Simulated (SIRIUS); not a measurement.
# BiO (R3m) in SIRIUS: reference runs

How does BiO come out in PBEsol? The cell is run as given.

Program: SIRIUS 7.12.0. These are calculated values, not measurements. Logs are shortened: lines on timing, memory, paths and dates and some standing lists are left out, and cuts for length are marked. The log counts tension as positive stress, the text compression.

### Step 1. Starting point

It takes space group R3m (No. 160, trigonal). Conventional cell: a = 4.000 Å, b = 4.000 Å, c = 9.367 Å, α = 90.00°, β = 90.00°, γ = 120.00°. Bi (site symmetry 3m) is surrounded by 4 O at 2.41 to 2.44 Å. O (site symmetry 3m) is surrounded by 4 Bi at 2.41 to 2.44 Å.

The cell comes from a database or a generator and needn't be the stable form of this composition.

### Step 2. Single point, PBEsol

Input file sirius.json:

```json
{
  "control": {
    "processing_unit": "cpu",
    "std_evp_solver_name": "lapack",
    "gen_evp_solver_name": "lapack",
    "verbosity": 2,
    "print_forces": true,
    "ortho_rf": true,
    "use_second_variation": true,
    "rmt_max": 3.0,
    "num_bands_to_print": 24,
    "save_wf": true
  },
  "parameters": {
    "electronic_structure_method": "full_potential_lapwlo",
    "xc_functionals": ["XC_GGA_X_PBE_SOL", "XC_GGA_C_PBE_SOL"],
    "core_relativity": "dirac",
    "valence_relativity": "iora",
    "num_fv_states": 28,
    "smearing": "fermi_dirac",
    "smearing_width": 0.0018374661,
    "pw_cutoff": 23,
    "gk_cutoff": 4.5,
    "lmax_apw": 13,
    "lmax_rho": 8,
    "lmax_pot": 8,
    "num_mag_dims": 0,
    "auto_rmt": 0,
    "ngridk": [8, 8, 8],
    "shiftk": [0, 0, 0],
    "num_dft_iter": 80,
    "energy_tol": 1e-07,
    "density_tol": 1e-05,
    "use_symmetry": true
  },
  "settings": {"tol_ne": 1e-10},
  "iterative_solver": {"type": "exact"},
  "mixer": {"type": "anderson", "beta": 0.5, "max_history": 8},
  "unit_cell": {
    "lattice_vectors": [
      [3.7792605227, 2.1819570802, 5.9003460906],
      [-3.7792605227, 2.1819570802, 5.9003460906],
      [0.0, -4.3639141604, 5.9003460906]
    ],
    "atom_types": ["Bi", "O"],
    "atom_files": {"Bi": "Bi.json", "O": "O.json"},
    "atoms": {"Bi": [[0.007272, 0.007272, 0.007272]], "O": [[0.267728, 0.267728, 0.267728]]}
  }
}
```

Input file Bi.json:

```json
{
  "name": "bismuth",
  "symbol": "Bi",
  "number": 83,
  "mass": 208.9804,
  "rmin": 1e-06,
  "rmt": 2.65,
  "nrmt": 800,
  "rinf": 15.61,
  "core": "1s2s2p3s3p3d4s4p4d5s",
  "valence": [
    {"basis": [{"enu": 0.03, "dme": 0, "n": 0, "auto": 0}, {"enu": 0.03, "dme": 1, "n": 0, "auto": 0}]},
    {"l": 0, "n": 1, "basis": [{"enu": -0.0024, "dme": 0, "n": 0, "auto": 0}]},
    {"l": 1, "n": 2, "basis": [{"enu": 0.13, "dme": 0, "n": 0, "auto": 0}]},
    {"l": 2, "n": 3, "basis": [{"enu": 0.13, "dme": 0, "n": 0, "auto": 0}]},
    {"l": 3, "n": 4, "basis": [{"enu": 0.13, "dme": 0, "n": 0, "auto": 0}]},
    {"l": 4, "n": 5, "basis": [{"enu": 0.13, "dme": 0, "n": 0, "auto": 0}]}
  ],
  "lo": [
    {
      "l": 0,
      "basis": [{"enu": -0.0024, "dme": 0, "n": 0, "auto": 0}, {"enu": -0.0024, "dme": 1, "n": 0, "auto": 0}]
    },
    {
      "l": 0,
      "basis": [{"enu": -0.0024, "dme": 1, "n": 0, "auto": 0}, {"enu": -0.0024, "dme": 2, "n": 0, "auto": 0}]
    },
    {
      "l": 0,
      "basis": [{"enu": -0.0024, "dme": 0, "n": 0, "auto": 0}, {"enu": 1.7064, "dme": 0, "n": 0, "auto": 0}]
    },
    {"l": 1, "basis": [{"enu": 0.13, "dme": 0, "n": 0, "auto": 0}, {"enu": 0.13, "dme": 1, "n": 0, "auto": 0}]},
    {
      "l": 1,
      "basis": [{"enu": -3.2123, "dme": 0, "n": 5, "auto": 1}, {"enu": -3.2123, "dme": 1, "n": 5, "auto": 1}]
    },
    {
      "l": 1,
      "basis": [{"enu": -3.2123, "dme": 1, "n": 5, "auto": 1}, {"enu": 0.13, "dme": 0, "n": 0, "auto": 0}]
    },
    {"l": 1, "basis": [{"enu": 0.13, "dme": 0, "n": 0, "auto": 0}, {"enu": 2.7501, "dme": 0, "n": 0, "auto": 0}]},
    {"l": 2, "basis": [{"enu": 0.13, "dme": 0, "n": 0, "auto": 0}, {"enu": 0.13, "dme": 1, "n": 0, "auto": 0}]},
    {
      "l": 2,
      "basis": [{"enu": -0.6965, "dme": 0, "n": 5, "auto": 1}, {"enu": -0.6965, "dme": 1, "n": 5, "auto": 1}]
    },
    {
      "l": 2,
      "basis": [{"enu": -0.6965, "dme": 1, "n": 5, "auto": 1}, {"enu": 0.13, "dme": 0, "n": 0, "auto": 0}]
    },
    {"l": 2, "basis": [{"enu": 0.13, "dme": 0, "n": 0, "auto": 0}, {"enu": 3.0919, "dme": 0, "n": 0, "auto": 0}]},
    {"l": 3, "basis": [{"enu": 0.13, "dme": 0, "n": 0, "auto": 0}, {"enu": 0.13, "dme": 1, "n": 0, "auto": 0}]},
    {
      "l": 3,
      "basis": [{"enu": -5.3329, "dme": 0, "n": 4, "auto": 1}, {"enu": -5.3329, "dme": 1, "n": 4, "auto": 1}]
    },
    {
      "l": 3,
      "basis": [{"enu": -5.3329, "dme": 1, "n": 4, "auto": 1}, {"enu": 0.13, "dme": 0, "n": 0, "auto": 0}]
    },
    {"l": 3, "basis": [{"enu": 0.13, "dme": 0, "n": 0, "auto": 0}, {"enu": 3.4337, "dme": 0, "n": 0, "auto": 0}]},
    {"l": 4, "basis": [{"enu": 0.13, "dme": 0, "n": 0, "auto": 0}, {"enu": 0.13, "dme": 1, "n": 0, "auto": 0}]},
    {"l": 4, "basis": [{"enu": 0.13, "dme": 0, "n": 0, "auto": 0}, {"enu": 2.8641, "dme": 0, "n": 0, "auto": 0}]}
  ],
  "free_atom": [... radial grid and density of the free atom, the start of the SCF ...]
}
```

Input file O.json:

```json
{
  "name": "oxygen",
  "symbol": "O",
  "number": 8,
  "mass": 15.9994,
  "rmin": 1e-06,
  "rmt": 1.6,
  "nrmt": 800,
  "rinf": 11.55,
  "core": "1s",
  "valence": [
    {"basis": [{"enu": 0.03, "dme": 0, "n": 0, "auto": 0}, {"enu": 0.03, "dme": 1, "n": 0, "auto": 0}]},
    {"l": 0, "n": 1, "basis": [{"enu": -0.0871, "dme": 0, "n": 0, "auto": 0}]},
    {"l": 1, "n": 2, "basis": [{"enu": 0.13, "dme": 0, "n": 0, "auto": 0}]},
    {"l": 2, "n": 3, "basis": [{"enu": 0.13, "dme": 0, "n": 0, "auto": 0}]},
    {"l": 3, "n": 4, "basis": [{"enu": 0.13, "dme": 0, "n": 0, "auto": 0}]}
  ],
  "lo": [
    {
      "l": 0,
      "basis": [{"enu": -0.0871, "dme": 0, "n": 0, "auto": 0}, {"enu": -0.0871, "dme": 1, "n": 0, "auto": 0}]
    },
    {
      "l": 0,
      "basis": [{"enu": -0.0871, "dme": 1, "n": 0, "auto": 0}, {"enu": -0.0871, "dme": 2, "n": 0, "auto": 0}]
    },
    {
      "l": 0,
      "basis": [{"enu": -0.0871, "dme": 0, "n": 0, "auto": 0}, {"enu": 4.6003, "dme": 0, "n": 0, "auto": 0}]
    },
    {"l": 1, "basis": [{"enu": 0.13, "dme": 0, "n": 0, "auto": 0}, {"enu": 0.13, "dme": 1, "n": 0, "auto": 0}]},
    {"l": 1, "basis": [{"enu": 0.13, "dme": 1, "n": 0, "auto": 0}, {"enu": 0.13, "dme": 2, "n": 0, "auto": 0}]},
    {"l": 1, "basis": [{"enu": 0.13, "dme": 0, "n": 0, "auto": 0}, {"enu": 5.5206, "dme": 0, "n": 0, "auto": 0}]},
    {"l": 2, "basis": [{"enu": 0.13, "dme": 0, "n": 0, "auto": 0}, {"enu": 0.13, "dme": 1, "n": 0, "auto": 0}]},
    {"l": 2, "basis": [{"enu": 0.13, "dme": 1, "n": 0, "auto": 0}, {"enu": 0.13, "dme": 2, "n": 0, "auto": 0}]},
    {"l": 2, "basis": [{"enu": 0.13, "dme": 0, "n": 0, "auto": 0}, {"enu": 6.2237, "dme": 0, "n": 0, "auto": 0}]},
    {"l": 3, "basis": [{"enu": 0.13, "dme": 0, "n": 0, "auto": 0}, {"enu": 0.13, "dme": 1, "n": 0, "auto": 0}]}
  ],
  "free_atom": [... radial grid and density of the free atom, the start of the SCF ...]
}
```

Input file sirius_start.json:

```json
{
  "control": {
    "processing_unit": "cpu",
    "std_evp_solver_name": "lapack",
    "gen_evp_solver_name": "lapack",
    "verbosity": 1,
    "print_forces": false,
    "ortho_rf": true,
    "use_second_variation": true,
    "rmt_max": 3.0,
    "num_bands_to_print": 24,
    "save_wf": false
  },
  "parameters": {
    "electronic_structure_method": "full_potential_lapwlo",
    "xc_functionals": ["XC_LDA_X", "XC_LDA_C_PW"],
    "core_relativity": "dirac",
    "valence_relativity": "iora",
    "num_fv_states": 28,
    "smearing": "fermi_dirac",
    "smearing_width": 0.0055123983,
    "pw_cutoff": 23,
    "gk_cutoff": 3.6,
    "lmax_apw": 13,
    "lmax_rho": 8,
    "lmax_pot": 8,
    "num_mag_dims": 0,
    "auto_rmt": 0,
    "ngridk": [3, 3, 3],
    "shiftk": [0, 0, 0],
    "num_dft_iter": 30,
    "energy_tol": 0.01,
    "density_tol": 0.05,
    "use_symmetry": true
  },
  "settings": {"tol_ne": 1e-10},
  "iterative_solver": {"type": "exact"},
  "mixer": {"type": "anderson", "beta": 0.5, "max_history": 8},
  "unit_cell": {
    "lattice_vectors": [
      [3.7792605227, 2.1819570802, 5.9003460906],
      [-3.7792605227, 2.1819570802, 5.9003460906],
      [0.0, -4.3639141604, 5.9003460906]
    ],
    "atom_types": ["Bi", "O"],
    "atom_files": {"Bi": "Bi.json", "O": "O.json"},
    "atoms": {"Bi": [[0.007272, 0.007272, 0.007272]], "O": [[0.267728, 0.267728, 0.267728]]}
  }
}
```

Potentials or basis: all-electron FP-LAPW, apw+lo standard.

Started as:

```
$ OMP_NUM_THREADS=1 sirius.scf --input=sirius_start.json --output=start.json
$ OMP_NUM_THREADS=1 sirius.scf --input=sirius.json --output=output.json --task=1
```

Output:

```text
[info] SIRIUS version : 7.12.0
[info] number of MPI ranks           : 1
[info] MPI grid                      : 1 1
[info] maximum number of OMP threads : 1
[fft] FFT context for density and potential
[fft] =====================================
[fft]   plane wave cutoff                     : 23
[fft]   grid size                             : 60 60 60   total : 216000
[fft]   grid limits                           : -29 30   -29 30   -29 30
[fft]   number of G-vectors within the cutoff : 59989
[fft]   number of G-shells                    : 5417
[fft] FFT context for coarse grid
[fft] =====================================
[fft]   plane wave cutoff                     : 9
[fft]   grid size                             : 24 24 24   total : 13824
[fft]   grid limits                           : -11 12   -11 12   -11 12
[fft]   number of G-vectors within the cutoff : 3629
[fft]   number of G-shells                    : 371
[unit cell] lattice vectors
[unit cell]   a1 :       3.7792605227      2.1819570802      5.9003460906
[unit cell]   a2 :      -3.7792605227      2.1819570802      5.9003460906
[unit cell]   a3 :       0.0000000000     -4.3639141604      5.9003460906
[unit cell] reciprocal lattice vectors
[unit cell]   b1 :       0.8312717884      0.4799349908      0.3549613989
[unit cell]   b2 :      -0.8312717884      0.4799349908      0.3549613989
[unit cell]   b3 :       0.0000000000     -0.9598699816      0.3549613989
[unit cell] unit cell volume :       291.93204620 [a.u.^3]
[unit cell] 1/sqrt(omega)    :         0.05852738
[unit cell] MT volume        :        95.10909959 (32.58%)
[unit cell] IT volume        :       196.82294661 (67.42%)
[unit cell] number of atom types : 2
[unit cell] type id : 0 symbol : Bi mt_radius :   2.650000 num_atoms : 1
[unit cell] type id : 1 symbol :  O mt_radius :   1.600000 num_atoms : 1
[unit cell] total number of atoms : 2
[unit cell] number of symmetry classes : 2
[unit cell] atom id  type id  class id             position                      vector_field
[unit cell] ------------------------------------------------------------------------------------------
[unit cell]      0        0        0      0.00727   0.00727   0.00727      0.00000   0.00000   0.00000
[unit cell]      1        1        1      0.26773   0.26773   0.26773      0.00000   0.00000   0.00000
[... 415 lines left out ...]
[generate_core_charge_density]   n,l,k : 2 0 1  energy :        -596.70094590
[generate_core_charge_density]   n,l,k : 2 1 1  energy :        -573.25928219
[generate_core_charge_density]   n,l,k : 2 1 2  energy :        -488.03313874
[generate_core_charge_density]   n,l,k : 3 0 1  energy :        -143.77597200
[generate_core_charge_density]   n,l,k : 3 1 1  energy :        -133.19599151
[generate_core_charge_density]   n,l,k : 3 1 2  energy :        -114.11308333
[generate_core_charge_density]   n,l,k : 3 2 2  energy :         -96.79773021
[generate_core_charge_density]   n,l,k : 3 2 3  energy :         -92.75162766
[generate_core_charge_density]   n,l,k : 4 0 1  energy :         -32.73717417
[generate_core_charge_density]   n,l,k : 4 1 1  energy :         -28.14001617
[... 31 lines left out ...]
[find] valence_eval_sum               :     -99.81522019
[find] core_eval_sum                  :  -13313.67665026
[find] kinetic energy                 :   25305.08384079
[find] enuc                           :  -27459.20020237
[find] <rho|V^{XC}>                   :    -528.28927880
[find] <rho|E^{XC}>                   :    -401.10250626
[find] <mag|B^{XC}>                   :       0.00000000
[find] <rho|V^{H}>                    :  -38190.28643245
[find] smearing (-TS)                 :      -0.00040022
[find] SCF correction                 :       0.00008019
[find] Total energy                   :  -21650.36200389 (Ha),  -43300.72400778 (Ry)
[find] Free energy (E-TS)             :  -21650.36240411 (Ha),  -43300.72480822 (Ry)
[find] band gap (eV)                  :       0.00000000
[find] Efermi                         :       0.22900535
[find] iteration : 8, RMS (target) : 2.3567e-06 (1.0000e-05) , energy difference (target) : 6.0059e-08 (1.0000e-07)
[find] converged after 9 SCF iterations!
Warning in function "check_num_electrons" at src/density/density.cpp:1179
wrong number of electrons
  obtained value : 91
  target value : 91
  difference : 2.68551e-05
  total core leakage : 2.36864e-05
    atom class : 0, core leakage : 2.35698e-05
    atom class : 1, core leakage : 1.16599e-07
[find] Charges and magnetic moments
[find] --------------------------------------------------------------------------------
[find] atom      charge    core leakage
[find] --------------------------------------------------------------------------------
[find]    0   80.643754    2.356983e-05
[find]    1    7.014858    1.165994e-07
[find] total core leakage    : 2.36864324e-05
[find] interstitial charge   : 3.341361
[find] total charge          : 90.999973
[find] Energy
[find] --------------------------------------------------------------------------------
[find] valence_eval_sum               :     -99.81522019
[find] core_eval_sum                  :  -13313.67665026
[find] kinetic energy                 :   25305.08384079
[find] enuc                           :  -27459.20020237
[find] <rho|V^{XC}>                   :    -528.28927880
[find] <rho|E^{XC}>                   :    -401.10250626
[find] <mag|B^{XC}>                   :       0.00000000
[find] <rho|V^{H}>                    :  -38190.28643245
[find] smearing (-TS)                 :      -0.00040022
[find] SCF correction                 :       0.00008019
[find] Total energy                   :  -21650.36200389 (Ha),  -43300.72400778 (Ry)
[find] Free energy (E-TS)             :  -21650.36240411 (Ha),  -43300.72480822 (Ry)
[find] band gap (eV)                  :       0.00000000
[find] Efermi                         :       0.22900535
[ground_state]
[ground_state] ==== total Forces in Ha/bohr =====
[ground_state] atom:    0, force:       0.0000000      0.0000000      0.0006670
[ground_state] atom:    1, force:       0.0000000      0.0000000     -0.0006212
[ground_state] ==== contribution from density =====
[ground_state] atom:    0, force:       0.0000000      0.0000000      0.0344660
[ground_state] atom:    1, force:       0.0000000      0.0000000      0.0151907
[ground_state] ==== contribution from Hartree potential =====
[ground_state] atom:    0, force:       0.0000000     -0.0000000     -0.0303178
[ground_state] atom:    1, force:       0.0000000     -0.0000000     -0.0107392
[ground_state] ==== contribution from IBS =====
[ground_state] atom:    0, force:       0.0000000      0.0000000     -0.0034812
[ground_state] atom:    1, force:       0.0000000      0.0000000     -0.0050728
```

Wall time 5.7 min (1 thread of Arm Neoverse V1, shared host); peak memory 1 GiB.

Results:

| Quantity | Value |
| --- | --- |
| Free energy | -589136.3737 eV |
| Largest force | 0.034 eV/Å |
| Band gap on the k mesh | none (metal or under the smearing width) |
| All electrons inside the program's atomic spheres | Bi 80.64; O 7.01 (radii Bi 2.65, O 1.6 bohr) |

Forces in eV/Å, atoms in the order of the input:
```
Bi   0.000  0.000  0.034
O    0.000  0.000 -0.032
```

Caveat: spin-orbit coupling is left out, which moves the levels of the heavy elements; an odd number of electrons without spin polarisation forces a metal; a magnetic or distorted state may lie lower.
